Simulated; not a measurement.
**Pt: the effect of functional**

Crystal: Pt.

```
CELL_PARAMETERS angstrom
2.77895 0.00000 0.00000
-1.38947 2.40664 0.00000
0.00000 0.00000 4.82387
ATOMIC_POSITIONS crystal
Pt 0.33333 0.66667 0.25000
Pt 0.66667 0.33333 0.75000
```

This isn't the form of Pt at room conditions, which is fcc.

The cell isn't the ideal one: volume scaled by 1.02.

Alike in all runs:

```yaml
Program: an electronic-structure code
Task: single point
Potentials_or_basis: all-electron LAPW, scalar-relativistic
Cutoff: 269 eV (chosen from the basis error)
Basis_error_allowed: 0.001 eV/atom
k_mesh: 11 × 11 × 6
Occupations: fermi-dirac, width 0.05 eV
Spin: no spin polarisation
```

| functional | pressure (GPa) |
| --- | --- |
| LDA | ? |
| PBEsol | -14.8 |
| r2SCAN | -10.5 |

**Question.** What does the run with functional LDA give?

**Answer.** Pressure -19.6 GPa.

Wall times with 2 atoms in the input: LDA single point, 39 s; PBEsol single point, 41 s; r2SCAN single point, 53 s. They ran on one thread of Intel Xeon at 2.7 GHz. Each time covers all that its run computed. The hosts were shared, and the program was a development build.
